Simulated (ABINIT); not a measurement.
Crystal: HfTe2.

```
Hf Te
1.0
     3.99240    0.00000    0.00000
    -1.99620    3.45752    0.00000
     0.00000    0.00000    7.03236
Hf Te
1 2
Direct
  0.00000 0.00000 0.00000
  0.66667 0.33333 0.75270
  0.33333 0.66667 0.24730
```

The cell is a database's computed one.

```yaml
Program: ABINIT 10.8.3 (patched build)
Task: single point
Functional: PBE
Potentials_or_basis: JTH PAW PBE v2.0
Cutoff: 517 eV
k_mesh: 8 × 8 × 4
Occupations: fermi-dirac, width 0.05 eV
Spin: no spin polarisation
```

On this cell: pressure 0.6 GPa; largest force 0.206 eV/Å; band gap on the k mesh none (metal or under the smearing width).

The same run follows on a disturbed copy (atoms moved at random, drawn with an rms of 0.05 Å):

```
Hf Te
1.0
     3.99240    0.00000    0.00000
    -1.99620    3.45752    0.00000
     0.00000    0.00000    7.03236
Hf Te
1 2
Direct
  0.00055 0.00536 0.00277
  0.66977 0.34223 0.74545
  0.32348 0.67180 0.24820
```

Q: What changes?

A: The energy (extrapolated to zero smearing) moves by +3.1 meV/atom; pressure -0.3 GPa; largest force 0.492 eV/Å; band gap on the k mesh none (metal or under the smearing width).

Forces in eV/Å, atoms in the order of the input:
```
Hf  -0.087  0.024 -0.484
Te  -0.066 -0.037  0.290
Te   0.153  0.013  0.194
```

Stress tensor (GPa, compression positive):
```
-0.49 -0.24  0.61
-0.24 -0.39  0.14
 0.61  0.14 -0.02
```

Caveats: this functional lacks dispersion, which binds the layers, so the pressure and a relaxed spacing across them are unreliable (some runs).

Time and hardware: of two timed runs behind this (PBE single point; inputs of 3 atoms), the shorter took 98 s of wall time and the longer 5.8 min, on one thread of Intel Xeon at 2.7 GHz. Launch command: `abinit run.abi > log 2>&1`. The hosts were shared with other jobs.
